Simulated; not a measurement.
Crystal: Bi2Pd (Urvantsevite).

```
Bi Pd
1.0
    -1.68100    1.68100    6.49150
     1.68100   -1.68100    6.49150
     1.68100    1.68100   -6.49150
Bi Pd
2 1
Direct
  0.63700 0.63700 0.00000
  0.36300 0.36300 0.00000
  0.00000 0.00000 0.00000
```

Base run:

* Program: an electronic-structure code
* Functional: LDA
* Potentials or basis: built-in PAW
* Cutoff: 420 eV (not typed: the program's choice for these potentials)
* k mesh: 8 × 8 × 8
* Occupations: fermi-dirac, width 0.05 eV
* Spin: spin-orbit coupling, no magnetisation

Its results: band gap on the k mesh none (metal or under the smearing width); pressure -2.7 GPa; largest force 0.401 eV/Å.

The run is repeated on the same cell with these changes: functional from LDA to PBEsol. What comes out?

Band gap on the k mesh none (metal or under the smearing width); pressure -0.5 GPa; largest force 0.238 eV/Å.

PBEsol binds less tightly than LDA, so the same cell stands under more pressure.

Caveats: the PAW data sets come from PBE, with cores solved anew for the run's functional, which leaves a small shift of forces and pressure.

Wall-clock times with 3 atoms in the input: PBEsol band structure with spin-orbit coupling, 93 s; LDA band structure with spin-orbit coupling, 1.7 min. They ran on 2 threads of Arm Neoverse V2. The times give a sense of scale, and aren't a controlled comparison. The hosts were shared, so the times are rough. The program was a development build.
